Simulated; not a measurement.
**Calculated gradients around a point defect for SiC with Ta replacing Si**

Defect: Ta replacing Si, cell charge +1, 54 atoms; a supercell of SiC (zinc blende type, F-43m) built from a COD entry, with the ions relaxed around the defect (PBE).

```cif
data_TaSi26C27
_symmetry_space_group_name_H-M 'F-43m'
_symmetry_Int_Tables_number 216
_cell_length_a 13.0740
_cell_length_b 13.0740
_cell_length_c 13.0740
_cell_angle_alpha 90.000
_cell_angle_beta 90.000
_cell_angle_gamma 90.000
loop_
_atom_site_label
_atom_site_type_symbol
_atom_site_symmetry_multiplicity
_atom_site_Wyckoff_symbol
_atom_site_fract_x
_atom_site_fract_y
_atom_site_fract_z
Ta Ta 4 a 0.0000 0.0000 0.0000
Si2 Si 48 h 0.1686 0.0009 0.1686
Si5 Si 16 e 0.3335 0.8335 0.1665
Si9 Si 16 e 0.6667 0.6667 0.3333
Si15 Si 24 f 0.5000 0.6663 0.5000
C28 C 16 e 0.0889 0.9111 0.0889
C29 C 24 g 0.2500 0.9164 0.2500
C33 C 48 h 0.5833 0.7499 0.4167
C41 C 16 e 0.4167 0.5833 0.4167
C54 C 4 c 0.7500 0.2500 0.7500
```

One atom of each set is listed; the run and its k-mesh use a cell of 54 atoms with edges of 9.24, 9.24, 9.24 Å.

Level of theory: DFT, PBE, plane waves and PAW, scalar-relativistic, 420 eV cutoff, Γ-centred 3×3×3 k-points, Fermi–Dirac smearing 0.01 eV, cell charge +1.

Conventions: |V_zz| ≥ |V_yy| ≥ |V_xx|, η = (V_xx − V_yy)/V_zz, C_Q = eQV_zz/h.

Moments used: Q(181Ta) = 3170 mb. A dash for C_Q marks nuclei without such a moment.

Problem. What gradients do the nuclei at and around the defect feel?

Solution. The run is not spin-polarised.

```tsv
site	atoms alike	distance (Å)	to the next image (Å)	V_zz (10²¹ V/m²)	η	C_Q (MHz)
Ta	1	0.00	9.24	0.00	–	0
C28	4	2.01	7.69	-1.46	0.00	–
Si2	12	3.12	6.13	1.50	0.47	–
C33	12	3.61	6.44	0.089	0.73	–
Si15	6	4.36	6.89	-0.20	0.60	–
C29	6	4.75	4.75	0.12	0.34	–
Si5	4	5.34	5.34	-0.23	0.00	–
C54	1	5.66	5.66	0.00	–	–
```

The nearest sites are listed, then the nearest (where missing) and the farthest of each element: 8 of 10 sites, with |V_zz| up to 0.15 on the others.

In the pure host every site is cubic and has no gradient, so all of these come from the defect and its images.

The impurity has 4 C at 2.01 Å.

The defect repeats with the cell of 54 atoms, so it feels its images. C29, Si5 and C54 lie about as near to a second image as to the first, so V_zz and η there (zeros too) aren't those beside a lone defect. The relaxation keeps the site symmetry -43m of the start, so the impurity can't leave its site; a start off the site could end lower. A uniform background compensates the cell's charge. Without spin–orbit coupling the gradients at and beside Ta can be off by some per cent, at some sites by more. The cell keeps the host's lattice, and with the defect in it the PBE pressure is 8 GPa (in a charged cell this depends on the convention for the mean potential).

The relaxation (4 steps) took 3 min of wall time (3 min of CPU time) and 1.1 GiB at its peak, on 1 thread of Arm Neoverse V1 (aarch64; 8 cores open to the job, memory cap 3.0 GiB, no GPU), a shared host with a load of 0.3 a core.
